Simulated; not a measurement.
## YN: a sweep of one setting

```yaml
crystal:
  lattice:
    - [0.00000, 2.43850, 2.43850]
    - [2.43850, 0.00000, 2.43850]
    - [2.43850, 2.43850, 0.00000]
  atoms:
    - { symbol: Y, position: [0.00000, 0.00000, 0.00000] }
    - { symbol: N, position: [0.50000, 0.50000, 0.50000] }
```

Atoms are numbered in the order listed.

The cell is COD entry 9008768, as deposited and not checked against the literature; nothing was relaxed.

The calculation used DFT, PBE, all-electron LAPW, scalar-relativistic.

The runs use a Γ-centred 11×11×11 k mesh, Fermi–Dirac smearing of 0.03 eV, basis error target 1 meV/atom, no spin polarisation. One setting is then changed at a time.

| LAPW cutoff (eV) | free energy less the base's (meV/atom) | P (GPa) | gap on the mesh (eV) |
| --- | --- | --- | --- |
| 246 (base) | 0.0 | 2.96 | 0.219 |
| 150 | ? | ? | 0.219 |
| 220 | 0.4 | 2.96 | 0.219 |
| 320 | -0.2 | 2.96 | 0.219 |
| 400 | -0.2 | 2.96 | 0.219 |

Question: Fill in "free energy less the base's (meV/atom)" for the row "150".

Answer: 10.2.

Question: Fill in "P (GPa)" for the row "150".

Answer: 3.02.

Cost: 5 timed runs behind this (inputs of 2 atoms) needed 5 to 12 s of wall time each (median 7.8 s), on one thread (processor not recorded). The program was a development build.
